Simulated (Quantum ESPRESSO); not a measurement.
## TePd: equation of state with PBEsol

TePd:

```
Te Pd
1.0
     4.15210    0.00000    0.00000
    -2.07605    3.59582    0.00000
     0.00000    0.00000    5.67190
Te Pd
2 2
Cartesian
  2.0761 1.1986 4.2539
  0.0000 2.3972 1.4180
  0.0000 0.0000 2.8359
  0.0000 0.0000 0.0000
```

```
Program             : Quantum ESPRESSO 7.5
Task                : equation of state
Functional          : PBEsol
Potentials or basis : GBRV 1.5 PBEsol
Cutoff              : 612 eV
Density cutoff      : 4898 eV
k mesh              : 7 × 7 × 5
Occupations         : fermi-dirac, width 0.05 eV
Spin                : no spin polarisation
```

```yaml
Equilibrium_volume: 21.27 Å³/atom
Bulk_modulus_at_fixed_shape_and_positions: 117 GPa
Pressure_derivative_of_the_bulk_modulus: 5.2
```

Energy against volume, from the lowest point:
| volume (Å³/atom) | energy (meV/atom) |
| --- | --- |
| 19.900 | 36.59 |
| 20.324 | 16.61 |
| 20.747 | 4.72 |
| 21.171 | 0.00 |
| 21.594 | 1.61 |
| 22.018 | 8.82 |
| 22.441 | 20.97 |

All runs of the series together: 120 s on 2 threads of Intel(R) Xeon(R) 6975P-C (Granite Rapids) (shared host).

Caveat: the cell was scaled at fixed shape and fractional positions, which overstates the stiffness of a crystal with free parameters, most of all of layers and chains. Spin-orbit coupling is left out, which matters for the levels of Te.
